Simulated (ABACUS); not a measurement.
Crystal: TiNi.

```xyz
2
Lattice="2.9881 0.0000 0.0000 0.0000 2.9881 0.0000 0.0000 0.0000 2.9881" Properties=species:S:1:pos:R:3 pbc="T T T"
Ni    0.0000    0.0000    0.0000
Ti    1.4940    1.4940    1.4940
```

The cell comes from a database or a generator and needn't be the stable form of this composition.

Program: ABACUS 3.10.1. Alike in all runs: task single point; level PBE; potentials or basis PseudoDojo NC SR 0.4.1 PBE standard, DZP LCAO (the cutoffs set its grid); cell as given; k mesh 5 × 5 × 5; cutoff (eV) 1361; smearing fermi-dirac 0.05 eV; the mesh is coarse, so values aren't converged. Hardware: 4 MPI ranks on Intel(R) Xeon(R) 6975P-C (Granite Rapids), on a shared host.

**Question.** Order these runs on this cell by their wall time, lowest first.
A. spin collinear, ferrimagnetic start; mixing share 0.4; symmetry key 0
B. spin non-collinear, random start; mixing share 0.4; symmetry key -1
C. spin off; mixing share 0.7; symmetry key 1

**Answer.** C (4.5 s), A (12 s), B (25 s).

Caveats: all runs use coarse meshes; the atomic orbitals were generated for these runs and aren't a published set.
